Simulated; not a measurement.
The system is TiRh.

```
CELL_PARAMETERS angstrom
2.98800 0.00000 0.00000
0.00000 2.98800 0.00000
0.00000 0.00000 3.35000
ATOMIC_POSITIONS crystal
Rh 0.00000 0.00000 0.00000
Ti 0.50000 0.50000 0.50000
```

Base run:

* Program: an electronic-structure code
* Functional: PBEsol
* Potentials or basis: all-electron LAPW, inner shells corrected to Dirac's equation
* Cutoff: 263 eV (chosen from the basis error)
* Basis error allowed: 0.001 eV/atom
* k mesh: 9 × 9 × 8
* Occupations: fermi-dirac, width 0.05 eV
* Spin: no spin polarisation

Its results: pressure -6.7 GPa.

Question: The run is repeated on the same cell with these changes: potentials or basis from all-electron LAPW, inner shells corrected to Dirac's equation to all-electron LAPW, non-relativistic. What comes out?

Answer: Pressure -2.3 GPa.

Caveats: relativity is left out, which matters for the heavier elements (some runs).

Time and hardware: of two timed runs behind this (PBEsol band structure; inputs of 2 atoms), the shorter took 46 s of wall time and the longer 47 s, on one thread of Intel Xeon at 2.5 GHz (Skylake/Cascade Lake). The hosts were shared with other jobs. The program was a development build.
